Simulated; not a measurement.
# GeSe: single point with PBE

GeSe:

```
Se Ge
1.0
     0.00000    2.80845    2.80845
     2.80845    0.00000    2.80845
     2.80845    2.80845    0.00000
Se Ge
1 1
Direct
  0.50000 0.50000 0.50000
  0.00000 0.00000 0.00000
```

Measurements of this composition are mostly on another form, of space group No. 62.

- Program: an electronic-structure code
- Task: single point
- Functional: PBE
- Potentials or basis: built-in PAW
- Cutoff: 420 eV (not typed: the program's choice for these potentials)
- k mesh: 8 × 8 × 8
- Occupations: gaussian, width 0.021 eV
- Spin: no spin polarisation

- Pressure: 1.4 GPa
- Band gap on the k mesh: 0.14 eV, direct

Levels at points of the mesh, in eV from the valence-band top:
| k point | band 12 | band 13 | band 14 | band 15 | band 16 | band 17 | band 18 | band 19 |
| --- | --- | --- | --- | --- | --- | --- | --- | --- |
| (0.00, 0.00, 0.00) | -5.52 | -2.35 | -2.35 | -2.35 | 4.05 | 4.05 | 4.05 | 5.96 |
| (0.00, 0.00, -0.50) | -9.56 | -2.11 | -2.11 | 0.00 | 0.14 | 0.60 | 0.60 | 9.37 |
| (0.00, -0.50, -0.50) | -7.37 | -6.43 | -4.21 | -4.21 | 2.79 | 5.60 | 5.60 | 6.92 |

It took 0.86 s on 2 threads of Arm Neoverse V2, on a shared host, peak memory 0.31 GiB.

A k mesh can miss the band edges.
